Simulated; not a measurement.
## CrB2: pressure against volume

CrB2, P6/mmm, a = 2.959 Å, c = 3.030 Å. The structure is a COD entry; whether it is the stable form wasn't checked. The program: PBE, PAW, 420 eV, Γ-centred 18×18×14 mesh on 3 atoms, Gaussian smearing 0.10 eV; collinear spin, largest moment 1.0 μB. Shape and atoms are relaxed at each volume; pressure is positive in compression.

```tsv
V (Å³/atom)	P (GPa)
6.736	38.43
6.966	25.46
7.196	?
7.425	8.14
7.655	-0.03
7.885	-6.40
8.114	-12.01
8.420	-18.00
```

Q: Take V0 = 7.655 Å³/atom, count pressures from its P0 = -0.03 GPa, fit the third-order Birch–Murnaghan form to the other rows, and predict the missing pressure.

A: With the Eulerian strain f = ½[(V0/V)^(2/3) − 1] and y = (P − P0)/[3f(1 + 2f)^(5/2)], the form is the line y = B0 + 1.5 B0 (B0′ − 4) f. Rows (f, y): 0.04450, 232.8; 0.03245, 223.7; 0.01027, 252.0; -0.00977, 228.3; -0.01904, 231.1; -0.03076, 228.2. Means f = 0.004608, y = 232.68; Σ(Δf)² = 0.004415, ΣΔfΔy = 0.1229; the slope is their ratio. y = 232.6 + 27.84 f GPa, so B0 = 232.6 GPa and B0′ = 4 + 2 × (27.84)/(3 × 232.6) = 4.08. At V = 7.196, f = 0.02104, y = 233.19 and P = 16.29 GPa. The run gave 17.34 GPa, so the fit is 1.05 GPa too low, within twice the rms miss on the fitted rows (0.54 GPa). Note that the moment goes from 0.28 to 0.68 μB between the run one row up and this one.

The largest moment runs from 0.00 to 1.65 μB along the series, so B0 and B0′ hold the change of the moment too.

Only parallel moments were tried here.

Wall times with 3 atoms in the input, where recorded: PBE fixed-volume relaxation (7 runs), 29 to 53 s each on one thread of Intel Xeon 6975P-C (Granite Rapids); PBE cell relaxation, 93 s on one thread of Arm Neoverse V1. Launch command: `dft run input.yaml --threads 1 --pin off --max-ram 2560MiB --backend cpu --events-out ev --progress --plain --runs-dir out`. This isn't a like-for-like benchmark. The hosts were shared, and the program was a development build.
